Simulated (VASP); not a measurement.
Input of a VASP 6.6.1 run:

Contents of INCAR:

```
SYSTEM = TiPt
PREC = Accurate
ENCUT = 520
EDIFF = 1E-7
ISMEAR = -1
SIGMA = 0.05
LREAL = .False.
LASPH = .True.
NELM = 60
ALGO = Normal
ISIF = 2
LWAVE = .False.
LCHARG = .False.
GGA = PE
NBANDS = 18
```

The input KPOINTS:

```
regular mesh
0
Gamma
  8 8 8
  0 0 0
```

The input POSCAR:

```
TiPt
1.0
    3.1920000000      0.0000000000      0.0000000000
    0.0000000000      3.1920000000      0.0000000000
    0.0000000000      0.0000000000      3.1920000000
Pt Ti
1 1
Direct
   -0.0033480000      0.0131920000     -0.0032330000
    0.4875420000      0.5108900000      0.4862820000
```

Potentials or basis: VASP PAW PBE potentials, release 64 (Pt, Ti_sv).

Run with:

```sh
$ cat potpaw_PBE.64/Pt/POTCAR potpaw_PBE.64/Ti_sv/POTCAR > POTCAR
$ mpirun -np 1 vasp_std > vasp.out
```

Q: Predict the largest force.

A: 0.108 eV/Å.

Q: What does it give for the pressure?

A: -2.1 GPa.

Forces on the atoms (eV/Å):
```
Pt  -0.070 -0.018 -0.081
Ti   0.070  0.018  0.081
```

The run has no spin-orbit coupling, so splittings on Pt are missing.

The PBE single point behind this (2 atoms in its input) took 57 s of wall time on one MPI rank of AMD EPYC 9R45 (Zen 5). The host was shared with other jobs.
